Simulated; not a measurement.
Runs of the program on CsBr. Symmetry: Fm-3m, No. 225, cubic system. Conventional cell: a = 7.322 Å, b = 7.322 Å, c = 7.322 Å, α = 90.00°, β = 90.00°, γ = 90.00°. Cs (site symmetry m-3m) has 6 Br at 3.66 Å as nearest neighbours. Br (site symmetry m-3m) has 6 Cs at 3.66 Å as nearest neighbours. The cell comes from a database or a generator and needn't be the stable form of this composition.

```tsv
level	gap on the mesh (eV)	pressure (GPa)	relaxed volume (Å³/atom)
revPBE	4.35	0.0	54.92
RPBE	4.31	0.0	(c)
PBEsol	4.33	0.0	46.57
PBE	4.27	0.0	(b)
BLYP	4.08	0.0	54.02
LDA	(a)	0.0	43.34
```

Alike in all rows: task relaxation of cell and atoms; potentials or basis all-electron LAPW, scalar-relativistic; no spin polarisation; cell relaxed; k mesh 6 × 6 × 6; smearing fermi-dirac 0.05 eV; basis error allowed 0.001 eV/atom.

Estimate the missing entries.

(a) 4.23; (b) 50.41; (c) 55.73.

Caveats: spin-orbit coupling is left out, which moves the levels of the heavy elements.

A k mesh can miss the band edges, and the runs leave out spin-orbit coupling on Br, Cs.

Timing: 6 timed runs behind this (inputs of 2 atoms) needed 17 to 23 s of wall time each (median 22 s), on one thread of Arm Neoverse N1. For example: PBE cell relaxation, 17 s; LDA cell relaxation, 23 s. Each time covers all that its run computed. The hosts were shared with other jobs. The program was a development build.
